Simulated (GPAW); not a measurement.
**TiP in GPAW: the effect of target pressure**

TiP:

```
Ti P
1.0
     4.23391    0.00000    0.00000
    -2.11696    3.66667    0.00000
     0.00000    0.00000    4.87092
Ti P
2 2
Direct
  0.33333 0.66667 0.25000
  0.66667 0.33333 0.75000
  0.66667 0.33333 0.25000
  0.33333 0.66667 0.75000
```

The cell comes from a database or a generator and needn't be the stable form of this composition.

Alike in all runs:

* Program: GPAW 26.7.0
* Task: relaxation of cell and atoms
* Functional: PBEsol
* Potentials or basis: PAW data sets generated in the run's folder for this functional
* Cutoff: 600 eV
* Basis: pw
* k mesh: 5 × 5 × 4
* Occupations: fermi-dirac, width 0.05 eV
* Spin: no spin polarisation

Each run relaxes the cell or the atoms first.

| target pressure | target pressure | relaxed volume (Å³/atom) |
| --- | --- | --- |
| 0 GPa | - | 18.32 |
| 2 GPa | 2 GPa | 18.01 |
| 5 GPa | 5 GPa | 17.59 |
| 10 GPa | 10 GPa | 16.96 |
| 20 GPa | 20 GPa | ? |
| 30 GPa | 30 GPa | 15.21 |

Problem. What does the run with target pressure 20 GPa give?

Solution. Relaxed volume 15.98 Å³/atom.

Worked out: In Murnaghan's law V^(-B') rises as a straight line in P. The other rows fit best with B' = 3.6, V0 = 18.32 Å³/atom and B0 = 113 GPa, which gives 15.98 Å³/atom at 20 GPa, against the run's 15.98.

Caveats: the real-space grid changes only in steps as the cell moves; the volume moved by over 15 % at a fixed basis, so the end points are rough (some runs).

Cost: 6 timed runs behind this (PBEsol cell relaxation; inputs of 4 atoms) took 5 to 5.8 min of wall time each (median 5.1 min), on one thread of Intel Xeon at 2.5 GHz (Skylake/Cascade Lake). The hosts were shared with other jobs, which can slow a run.
